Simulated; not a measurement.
# NiPt: the cost of one run

Computed with an electronic-structure code (DFT PBE, scalar-relativistic, plane waves, PAW, unless a step's input says otherwise).

1 further run of the same task is left out (set aside as unsound or not needed).

## 1. The starting structure

The structure is tetragonal, space group P4/mmm (No. 123). The conventional cell has a = 2.719 Å, b = 2.719 Å, c = 3.630 Å, α = 90.00°, β = 90.00°, γ = 90.00°. Ni (site symmetry 4/mmm) has 8 Pt at 2.64 Å and 4 Ni at 2.72 Å as nearest neighbours. Pt (site symmetry 4/mmm) is surrounded by 8 Ni at 2.64 Å and 4 Pt at 2.72 Å.

Coordinates:

```
Ni Pt
1.0
     2.71885    0.00000    0.00000
     0.00000    2.71885    0.00000
     0.00000    0.00000    3.62997
Ni Pt
1 1
Direct
  0.50000 0.50000 0.50000
  0.00000 0.00000 0.00000
```

It goes back to an entry of the Materials Project, which need not be the stable form.

It is the result of an earlier relaxation at this level (volume 13.42 Å³/atom; gap on the mesh: none (metal), site moments up to 0.8 μB).

## 2. Electronic structure at the relaxed geometry

input.yaml

```yaml
crystal:
  lattice:
    - [2.718854007, 0.0, 0.0]
    - [0.0, 2.718854007, 0.0]
    - [0.0, 0.0, 3.6299715441]
  atoms:
    - { symbol: Ni, position: [0.5, 0.5, 0.5], spin: 0.84 }
    - { symbol: Pt, position: [0.0, 0.0, 0.0], spin: 0.39 }
basis:
  ecutwfc: 420
kpoints:
  mp_grid: { grid: [16, 16, 12] }
  band_path:
    path:
      - [[0.0, 0.0, 0.0], [0.0, 0.5, 0.0], [0.5, 0.5, 0.0], [0.0, 0.0, 0.0], [0.0, 0.0, 0.5], [0.0, 0.5, 0.5], [0.5, 0.5, 0.5], [0.0, 0.0, 0.5]]
      - [[0.0, 0.5, 0.0], [0.0, 0.5, 0.5]]
      - [[0.5, 0.5, 0.0], [0.5, 0.5, 0.5]]
    npoints: 14
hamiltonian:
  xc: pbe
scf:
  occupations: { method: gaussian, width: 0.1 }
  n_extra_bands: 6
output:
  forces: true
  stress: true
  eigenvalues: true
  populations: true
  dos: { projected: true, de: 0.02, nscf_kmesh: { grid: [24, 24, 18] } }
  bader: true
  write_density: true
  write_potential: true
  elf: true
  volumetric_format: npy
magnetization:
  spin_polarized: true
checkpoint:
  read: start.run
  write: ck
  compress: false
  write_wavefunctions: false
  write_every: 100000
```

Started as:

```
dft run input.yaml --threads 1 --pin off --max-ram 2560MiB --backend cpu --events-out ev --progress --plain --runs-dir out
```

What time and memory should one allow on 1 thread of Arm Neoverse N1, shared host?

About 2.1 min, with a peak of 0.71 GiB.
